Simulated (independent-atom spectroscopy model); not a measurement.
## KCO₂: electron backscattering and penetration

Material: KCO₂, density 2.405 g/cm³ (from a cell in the Crystallography Open Database). Monte Carlo simulation with 6000 electron tracks, free-atom Dirac elastic cross sections and the Joy-Luo stopping power; no straggling, secondaries or channelling.

Input settings:

```yaml
task: "sem"
elements: ["K", "C", "O"]
counts: [1, 1, 2]
density: 2.405   # g/cm^3
beam_energy: [5, 15, 25]   # keV
tilt: 30   # deg
```

Beam tilt 30° from the normal.

| beam (keV) | backscatter coefficient | mean exit energy / beam energy | depth holding 99 % of tracks (nm) | median deposition depth (nm) | radius holding 90 % of exits (nm) |
| --- | --- | --- | --- | --- | --- |
| 5 | 0.19 | 0.62 | 320 | 110 | 220 |
| 15 | 0.18 | 0.62 | 2100 | 740 | 1400 |
| 25 | 0.18 | 0.63 | 5100 | 1800 | 3500 |

Run: 1.2 s of CPU time on 1 thread of Intel(R) Xeon(R) Processor @ 2.60GHz (shared host), peak memory 0.87 GiB.
